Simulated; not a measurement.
# SrTiO3 in 5 trial structures

SrTiO3 was placed in 5 structures, taken from a database of computed structures, borrowed from other compounds or built from prototypes, and relaxed with PBEsol and then r2SCAN+rVV10, symmetry kept. Energies are static, from a final single point; gaps are the least over its mesh and special points. Computed values for non-magnetic cells; some structures come from databases, others from prototypes and may be hypothetical.

| start | ends in | volume (Å³/atom) | energy, r2SCAN+rVV10 (meV/atom) | gap, r2SCAN+rVV10 (eV) | shaken (PBEsol) |
| --- | --- | --- | --- | --- | --- |
| NaNbO3 type (No. 161) | R3c | 11.84 | 0 | 2.39 | not tested |
| database cell I4/mcm (10 atoms) | I4/mcm | 11.82 | 0 | 2.33 | not tested |
| database cell I4/mcm (10 atoms) (b) | I4/mcm | 11.82 | 0 | 2.33 | not tested |
| cubic perovskite | Pm-3m | 11.84 | 0 | 2.27 | distorts, same energy |
| CoNiO3 type (No. 2) | R-3 | 13.09 | 142 | 4.15 | not tested |

Energies count from the lowest cell; the last column tells what a randomly displaced small cell does when relaxed without symmetry, which tests only the distortions that fit it.

The two lowest cells, from database cell I4/mcm (10 atoms) and NaNbO3 type (No. 161), differ by 0 meV an atom, too little for a functional to decide. With PBEsol some shaken cells land within 15 meV an atom of the lowest symmetric one. Other structures, not tried here, could lie lower.

The start from database cell I4/mcm (10 atoms) (b) relaxes into the same structure as database cell I4/mcm (10 atoms).

The cells in order of energy (the first three):
- database cell I4/mcm (10 atoms): I4/mcm, 11.82 Å³ an atom. Sr has 12 O at 2.66–2.86 Å; Ti has 6 O at 1.95 Å; O has 2 Ti at 1.95 Å and 4 Sr at 2.66–2.86 Å; O has 2 Ti at 1.95 Å and 4 Sr at 2.75 Å.
- NaNbO3 type (No. 161): R3c, 11.84 Å³ an atom. Sr is surrounded by 12 O at 2.65–2.87 Å; Ti is surrounded by 6 O at 1.93–1.98 Å; O is surrounded by 2 Ti at 1.93–1.98 Å and 4 Sr at 2.65–2.87 Å.
- cubic perovskite: Pm-3m, 11.84 Å³ an atom. Around Sr lie 12 O at 2.76 Å; around Ti lie 6 O at 1.95 Å; around O lie 2 Ti at 1.95 Å and 4 Sr at 2.76 Å.

The lowest symmetric cell:
```
Sr Ti O
1.0
    -2.75122    2.75122    3.90509
     2.75122   -2.75122    3.90509
     2.75122    2.75122   -3.90509
Sr Ti O
2 2 6
Direct
  0.75000 0.25000 0.50000
  0.25000 0.75000 0.50000
  0.00000 0.00000 0.00000
  0.50000 0.50000 0.00000
  0.76802 0.26802 0.03605
  0.26802 0.23198 0.50000
  0.73198 0.76802 0.50000
  0.23198 0.73198 0.96395
  0.75000 0.75000 0.00000
  0.25000 0.25000 0.00000
```

Wall times: r2SCAN+rVV10 single point (5 runs, 5 to 10 atoms), 4.2 to 37 s each on 2 to 4 threads; PBEsol relaxation (6 runs, 5 to 20 atoms), 6.6 s to 1.7 min each on 2 to 4 threads, plus one NVIDIA H100 GPU for one of the runs; r2SCAN+rVV10 relaxation (5 runs, 5 to 10 atoms), 9.4 to 86 s each on 2 to 4 threads. They ran on 2 to 4 threads of various AMD EPYC, Arm Neoverse and Intel Xeon processors, plus one NVIDIA H100 GPU for one of the runs. Launch command of the longest: `dft run input.yaml --threads 4 --pin off --max-ram 4608MiB --backend cpu --events-out ev --progress --plain --runs-dir out`. The times give a sense of scale, and aren't a controlled comparison. The hosts were shared, and the program was a development build.
